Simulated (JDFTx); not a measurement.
# HgS (F-43m) in JDFTx: a series of runs

One crystal, HgS, is run at these levels: RPBE; tasks: equation of state.

Program: JDFTx 1.7.0 (patched build). These are calculated values, not measurements. Logs are shortened: lines on timing, memory, paths and dates and some standing lists are left out, and cuts for length are marked. The log counts tension as positive stress, the text compression.

**1. Starting point**

The structure is cubic, space group F-43m (No. 216). Conventional cell: a = 5.852 Å, b = 5.852 Å, c = 5.852 Å, α = 90.00°, β = 90.00°, γ = 90.00°. Hg (site symmetry -43m) has 4 S at 2.53 Å as nearest neighbours. S (site symmetry -43m) has 4 Hg at 2.53 Å as nearest neighbours.

Measurements of this composition are mostly on another form, of space group No. 152.

**2. Equation of state, RPBE, 23.54 Å³/atom (volume scaled by 0.94)**

HgS.in reads:

```
include HgS.lattice
coords-type Lattice
include HgS.ionpos

ion-species pseudo/Hg.upf
ion-species pseudo/S.upf
elec-cutoff 33 264
elec-ex-corr gga-x-rpbe gga-c-pbe
kpoint-folding 8 8 8
elec-smearing Fermi 0.0018374661
elec-n-bands 19
electronic-SCF nIterations 100 energyDiffThreshold 1e-09
electronic-minimize nIterations 30 energyDiffThreshold 1e-7
forces-output-coords Cartesian

dump-name run.$VAR
dump End Ecomponents EigStats BandEigs Kpoints Forces Stress
```

HgS.lattice reads:

```
lattice \
    0.0000000000     5.4161856504     5.4161856504 \
    5.4161856504     0.0000000000     5.4161856504 \
    5.4161856504     5.4161856504     0.0000000000
```

HgS.ionpos reads:

```
ion Hg     0.0000000000     0.0000000000     0.0000000000 1
ion S      0.7500000000     0.7500000000     0.7500000000 1
```

Potentials or basis: PseudoDojo-SR-PBE-0.5-standard.

Run with:

```sh
$ jdftx -c 1 -i HgS.in -o HgS.out
```

What it wrote:

```text
*************** JDFTx 1.7.0 (patched build) ***************

Input parsed successfully to the following command list (including defaults):
[... the input with its defaults ...]

---------- Setting up symmetries ----------

Found 48 point-group symmetries of the bravais lattice
Found 24 space-group symmetries with basis
Applied RMS atom displacement 0 bohrs to make symmetries exact.

---------- Initializing the Grid ----------
R =
[            0      5.41619      5.41619  ]
[      5.41619            0      5.41619  ]
[      5.41619      5.41619            0  ]
unit cell volume = 317.768
G =
[  -0.580038   0.580038   0.580038  ]
[   0.580038  -0.580038   0.580038  ]
[   0.580038   0.580038  -0.580038  ]
Minimum fftbox size, Smin = [  60  60  60  ]
Chosen fftbox size, S = [  60  60  60  ]

---------- Initializing tighter grid for wavefunction operations ----------
R =
[            0      5.41619      5.41619  ]
[      5.41619            0      5.41619  ]
[      5.41619      5.41619            0  ]
unit cell volume = 317.768
G =
[  -0.580038   0.580038   0.580038  ]
[   0.580038  -0.580038   0.580038  ]
[   0.580038   0.580038  -0.580038  ]
Minimum fftbox size, Smin = [  40  40  40  ]
Chosen fftbox size, S = [  40  40  40  ]

---------- Exchange Correlation functional ----------
Initialized LibXC exchange functional 'Hammer, Hansen, and Norskov'
Initialized LibXC correlation functional 'Perdew, Burke & Ernzerhof'

---------- Setting up pseudopotentials ----------
Width of ionic core gaussian charges (only for fluid interactions / plotting) set to 0

Reading pseudopotential file 'pseudo/Hg.upf':
  'Hg' pseudopotential, 'PBE' functional
  Generated using ONCVPSP code by D. R. Hamann
  20 valence electrons, 4 orbitals, 7 projectors, 1001 radial grid points, with lMax = 3
    5S    l: 0   occupation:  2.0   eigenvalue: -4.343127
    5P    l: 1   occupation:  6.0   eigenvalue: -2.444413
    5D    l: 2   occupation: 10.0   eigenvalue: -0.362364
    6S    l: 0   occupation:  2.0   eigenvalue: -0.250516
  Core radius for overlap checks: 1.57 bohrs.

Reading pseudopotential file 'pseudo/S.upf':
  'S' pseudopotential, 'PBE' functional
  Generated using ONCVPSP code by D. R. Hamann
  6 valence electrons, 2 orbitals, 6 projectors, 1001 radial grid points, with lMax = 2
    3S    l: 0   occupation:  2.0   eigenvalue: -0.634163
    3P    l: 1   occupation:  4.0   eigenvalue: -0.257567
  Core radius for overlap checks: 1.43 bohrs.

Initialized 2 species with 2 total atoms.

Folded 1 k-points by 8x8x8 to 512 k-points.

---------- Setting up k-points, bands, fillings ----------
Adding inversion symmetry to k-mesh for non-inversion-symmetric unit cell.
Reduced to 29 k-points under symmetry.
Computing the number of bands and number of electrons
Calculating initial fillings.
nElectrons:  26.000000   nBands: 19   nStates: 29

----- Setting up reduced wavefunction bases (one per k-point) -----
average nbasis = 2876.338 , ideal nbasis = 2877.236

---------- Setting up ewald sum ----------
Optimum gaussian width for ewald sums = 2.459938 bohr.
Real space sum over 1331 unit cells with max indices [  5  5  5  ]
Reciprocal space sum over 2197 terms with max indices [  6  6  6  ]

---------- Allocating electronic variables ----------
Initializing wave functions:  linear combination of atomic orbitals
Note: number of bands (19) exceeds available atomic orbitals (14)
Hg pseudo-atom occupations:   s ( 2 2 )  p ( 6 )  d ( 10 )
S pseudo-atom occupations:   s ( 2 )  p ( 4 )
	FillingsUpdate:  mu: +0.412666346  nElectrons: 26.000000
LCAOMinimize: Iter:   0  F: -166.2094064209765634  |grad|_K:  3.098e-03  alpha:  1.000e+00
	FillingsUpdate:  mu: +0.375649912  nElectrons: 26.000000
LCAOMinimize: Iter:   1  F: -166.2377986284818974  |grad|_K:  7.792e-05  alpha:  5.564e-01  linmin:  4.472e-02  cgtest: -1.415e-01
	FillingsUpdate:  mu: +0.374989221  nElectrons: 26.000000
LCAOMinimize: Iter:   2  F: -166.2378236084400953  |grad|_K:  1.349e-05  alpha:  8.045e-01  linmin:  6.999e-03  cgtest:  1.100e-01
	FillingsUpdate:  mu: +0.375147034  nElectrons: 26.000000
LCAOMinimize: Iter:   3  F: -166.2378241758903243  |grad|_K:  2.508e-06  alpha:  5.973e-01  linmin: -3.752e-05  cgtest:  1.584e-02
	FillingsUpdate:  mu: +0.375152896  nElectrons: 26.000000
LCAOMinimize: Iter:   4  F: -166.2378242048172297  |grad|_K:  2.698e-07  alpha:  8.783e-01  linmin: -1.418e-03  cgtest:  1.995e-03
LCAOMinimize: Converged (|Delta F|<1.000000e-06 for 2 iters).

-------- Electronic minimization -----------
Will mix electronic density at each iteration.
	FillingsUpdate:  mu: +0.375152896  nElectrons: 26.000000
	FillingsUpdate:  mu: +0.368370312  nElectrons: 26.000000
SCF: Cycle:  0   F: -166.315819233405762   dF: -7.800e-02   |Residual|: 9.512e-02   |deigs|: 1.130e-01
	FillingsUpdate:  mu: +0.354113590  nElectrons: 26.000000
SCF: Cycle:  1   F: -166.328189989031387   dF: -1.237e-02   |Residual|: 3.482e-02   |deigs|: 1.253e-02
	FillingsUpdate:  mu: +0.349308088  nElectrons: 26.000000
SCF: Cycle:  2   F: -166.328927738115311   dF: -7.377e-04   |Residual|: 9.689e-03   |deigs|: 2.825e-03
	FillingsUpdate:  mu: +0.349817194  nElectrons: 26.000000
SCF: Cycle:  3   F: -166.328949149415280   dF: -2.141e-05   |Residual|: 3.220e-03   |deigs|: 7.291e-04
	FillingsUpdate:  mu: +0.350373634  nElectrons: 26.000000
SCF: Cycle:  4   F: -166.328953844584049   dF: -4.695e-06   |Residual|: 7.153e-04   |deigs|: 6.540e-04
	FillingsUpdate:  mu: +0.350470432  nElectrons: 26.000000
SCF: Cycle:  5   F: -166.328954970647231   dF: -1.126e-06   |Residual|: 4.021e-04   |deigs|: 2.164e-04
	FillingsUpdate:  mu: +0.350536439  nElectrons: 26.000000
SCF: Cycle:  6   F: -166.328955299687323   dF: -3.290e-07   |Residual|: 8.388e-05   |deigs|: 1.381e-04
	FillingsUpdate:  mu: +0.350537562  nElectrons: 26.000000
SCF: Cycle:  7   F: -166.328955383243965   dF: -8.356e-08   |Residual|: 3.965e-05   |deigs|: 1.101e-04
	FillingsUpdate:  mu: +0.350539641  nElectrons: 26.000000
SCF: Cycle:  8   F: -166.328955410350716   dF: -2.711e-08   |Residual|: 1.873e-05   |deigs|: 1.608e-04
	FillingsUpdate:  mu: +0.350542307  nElectrons: 26.000000
SCF: Cycle:  9   F: -166.328955421564018   dF: -1.121e-08   |Residual|: 1.179e-05   |deigs|: 9.587e-05
	FillingsUpdate:  mu: +0.350543691  nElectrons: 26.000000
SCF: Cycle: 10   F: -166.328955425399357   dF: -3.835e-09   |Residual|: 8.695e-06   |deigs|: 7.643e-05
	FillingsUpdate:  mu: +0.350542836  nElectrons: 26.000000
SCF: Cycle: 11   F: -166.328955427266465   dF: -1.867e-09   |Residual|: 1.969e-06   |deigs|: 8.400e-05
	FillingsUpdate:  mu: +0.350542648  nElectrons: 26.000000
SCF: Cycle: 12   F: -166.328955427937245   dF: -6.708e-10   |Residual|: 2.967e-06   |deigs|: 6.755e-05
	FillingsUpdate:  mu: +0.350542585  nElectrons: 26.000000
SCF: Cycle: 13   F: -166.328955428274725   dF: -3.375e-10   |Residual|: 2.993e-06   |deigs|: 2.145e-04
SCF: Converged (|Delta E|<1.000000e-09 for 2 iters).

Setting wave functions to eigenvectors of Hamiltonian

# Stress tensor in Cartesian coordinates [Eh/a0^3]:
[  -0.00038666            0            0  ]
[            0  -0.00038666            0  ]
[            0            0  -0.00038666  ]

# Ionic positions in lattice coordinates:
ion Hg   0.000000000000000   0.000000000000000   0.000000000000000 1
ion S   0.750000000000000   0.750000000000000   0.750000000000000 1

# Forces in Cartesian coordinates:
force Hg  -0.000000000000000   0.000000000000000  -0.000000000000000 1
force S   0.000000000000000   0.000000000000000  -0.000000000000000 1

# Energy components:
   Eewald =     -101.1534979861009163
       EH =       51.7288463064699329
     Eloc =     -156.7539777868130102
      Enl =        7.6378310791873218
      Exc =      -30.8484707489085039
 Exc_core =       11.3418160998187840
       KE =       51.7185188210431335
-------------------------------------
     Etot =     -166.3289342153032635
       TS =        0.0000212129714621
-------------------------------------
        F =     -166.3289554282747247

IonicMinimize: Iter:   0  F: -166.328955428274725  |grad|_K:  1.332e-35
IonicMinimize: Converged (|grad|_K<1.000000e-04).

#--- Lowdin population analysis ---
# oxidation-state Hg +1.164
# oxidation-state S -0.944

Dumping 'run.eigStats' ...
	eMin: -3.865460 at state 0 ( [ +0.000000 +0.000000 +0.000000 ] spin 0 )
	HOMO: +0.348628 at state 0 ( [ +0.000000 +0.000000 +0.000000 ] spin 0 )
	mu  : +0.350543
	LUMO: +0.382424 at state 1 ( [ +0.000000 +0.000000 +0.125000 ] spin 0 )
	eMax: +0.821767 at state 28 ( [ +0.250000 +0.500000 -0.250000 ] spin 0 )
	HOMO-LUMO gap: +0.033796
	Optical gap  : +0.040013 at state 1 ( [ +0.000000 +0.000000 +0.125000 ] spin 0 )
Done!
[note: the HOMO, LUMO and gaps printed at the end count levels as full or empty at half filling, so they show a gap where a level is partly filled]
[note: the Lowdin charges miss the electrons that lie outside the files' atomic orbitals]
```

It took 75 s on 1 thread of Arm Neoverse V1, shared host; peak memory 0.13 GiB.

Results:

* Free energy: -4526.0415 eV
* Pressure: 11.4 GPa
* Band gap on the k mesh: none (metal or under the smearing width)

Caveat: the potentials were made for another functional, which shifts forces and pressure.

**3. Equation of state, RPBE, 24.05 Å³/atom (volume scaled by 0.96)**

Changes to HgS.in since step 2:

```diff
@@ -16,2 +16,2 @@
 dump-name run.$VAR
-dump End Ecomponents EigStats BandEigs Kpoints Forces Stress
+dump End Ecomponents EigStats BandEigs Kpoints Forces Stress ElecDensity Dtot KEdensity
```

HgS.lattice reads:

```
lattice \
    0.0000000000     5.4543290596     5.4543290596 \
    5.4543290596     0.0000000000     5.4543290596 \
    5.4543290596     5.4543290596     0.0000000000
```

HgS.ionpos is that of step 2.

Potentials or basis: PseudoDojo-SR-PBE-0.5-standard.

Run with:

```sh
$ jdftx -c 1 -i HgS.in -o HgS.out
```

Wall time 80 s (1 thread of Arm Neoverse V1, shared host); peak memory 0.14 GiB.

Results (log left out):

| Quantity | Value |
| --- | --- |
| Free energy | -4526.1066 eV |
| Pressure | 9.5 GPa |
| Band gap on the k mesh | none (metal or under the smearing width) |

Caveat: the potentials were made for another functional, which shifts forces and pressure.

**4. Equation of state, RPBE, 24.55 Å³/atom (volume scaled by 0.98)**

HgS.in is that of step 3.

HgS.lattice reads:

```
lattice \
    0.0000000000     5.4919463107     5.4919463107 \
    5.4919463107     0.0000000000     5.4919463107 \
    5.4919463107     5.4919463107     0.0000000000
```

HgS.ionpos is that of step 3.

Run with:

```sh
$ jdftx -c 1 -i HgS.in -o HgS.out
```

Wall time 2.3 min (1 thread of Arm Neoverse V1, shared host); peak memory 0.14 GiB.

The run converged. Its results:

- Free energy: -4526.1606 eV
- Pressure: 7.8 GPa
- Band gap on the k mesh: none (metal or under the smearing width)

Caveat: the potentials were made for another functional, which shifts forces and pressure.

**5. Equation of state, RPBE, 25.05 Å³/atom**

HgS.in is that of step 4.

HgS.lattice reads:

```
lattice \
    0.0000000000     5.5290551817     5.5290551817 \
    5.5290551817     0.0000000000     5.5290551817 \
    5.5290551817     5.5290551817     0.0000000000
```

HgS.ionpos is that of step 4.

Run with:

```sh
$ jdftx -c 1 -i HgS.in -o HgS.out
```

Wall time 2.3 min (1 thread of Arm Neoverse V1, shared host); peak memory 0.14 GiB.

The run converged. Its results:

* Free energy: -4526.2045 eV
* Pressure: 6.2 GPa
* Band gap on the k mesh: none (metal or under the smearing width)

Caveat: the potentials were made for another functional, which shifts forces and pressure.

**6. Equation of state, RPBE, 25.55 Å³/atom (volume scaled by 1.02)**

HgS.in is that of step 5.

HgS.lattice reads:

```
lattice \
    0.0000000000     5.5656725084     5.5656725084 \
    5.5656725084     0.0000000000     5.5656725084 \
    5.5656725084     5.5656725084     0.0000000000
```

HgS.ionpos is that of step 5.

Potentials or basis: PseudoDojo-SR-PBE-0.5-standard.

Run with:

```sh
$ jdftx -c 1 -i HgS.in -o HgS.out
```

It took 2.4 min on 1 thread of Arm Neoverse V1, shared host; peak memory 0.14 GiB.

It converged, with:

```
Free energy            : -4526.2392 eV
Pressure               : 4.9 GPa
Band gap on the k mesh : none (metal or under the smearing width)
```

Caveat: the potentials were made for another functional, which shifts forces and pressure.

**7. Equation of state, RPBE, 26.05 Å³/atom (volume scaled by 1.04)**

HgS.in is that of step 6.

HgS.lattice reads:

```
lattice \
    0.0000000000     5.6018142517     5.6018142517 \
    5.6018142517     0.0000000000     5.6018142517 \
    5.6018142517     5.6018142517     0.0000000000
```

HgS.ionpos is that of step 6.

Run with:

```sh
$ jdftx -c 1 -i HgS.in -o HgS.out
```

Run time: 2.4 min. Hardware: 1 thread of Arm Neoverse V1, shared host; peak memory 0.15 GiB.

The run converged. Its results:

| Quantity | Value |
| --- | --- |
| Free energy | -4526.2659 eV |
| Pressure | 3.6 GPa |
| Band gap on the k mesh | none (metal or under the smearing width) |
| Loewdin charges | Hg +1.12; S -0.92 e |

Caveat: the potentials were made for another functional, which shifts forces and pressure.

**8. Equation of state, RPBE, 26.55 Å³/atom (volume scaled by 1.06)**

HgS.in is that of step 7.

HgS.lattice reads:

```
lattice \
    0.0000000000     5.6374955592     5.6374955592 \
    5.6374955592     0.0000000000     5.6374955592 \
    5.6374955592     5.6374955592     0.0000000000
```

HgS.ionpos is that of step 7.

Run with:

```sh
$ jdftx -c 1 -i HgS.in -o HgS.out
```

It took 2.4 min on 1 thread of Arm Neoverse V1, shared host; peak memory 0.15 GiB.

It converged, with:

```yaml
Free_energy: -4526.2852 eV
Pressure: 2.5 GPa
Band_gap_on_the_k_mesh: none (metal or under the smearing width)
Loewdin_charges: Hg +1.11; S -0.92 e
```

Caveat: the potentials were made for another functional, which shifts forces and pressure.

**9. Equation of state, RPBE**

Potentials or basis: PseudoDojo-SR-PBE-0.5-standard.

No new run: the results of the series are fitted here.

What came out:

- Equilibrium volume: 27.95 Å³/atom (rough: see the caveat)
- Bulk modulus: 44 GPa (rough)

Energy against volume, from the lowest point:
| volume (Å³/atom) | energy (meV/atom) |
| --- | --- |
| 23.544 | 121.87 |
| 24.045 | 89.27 |
| 24.546 | 62.29 |
| 25.047 | 40.37 |
| 25.548 | 22.98 |
| 26.049 | 9.67 |
| 26.550 | 0.00 |

Caveat: the minimum lies near or beyond the end of the volumes run; the potentials were made for another functional, which shifts forces and pressure.
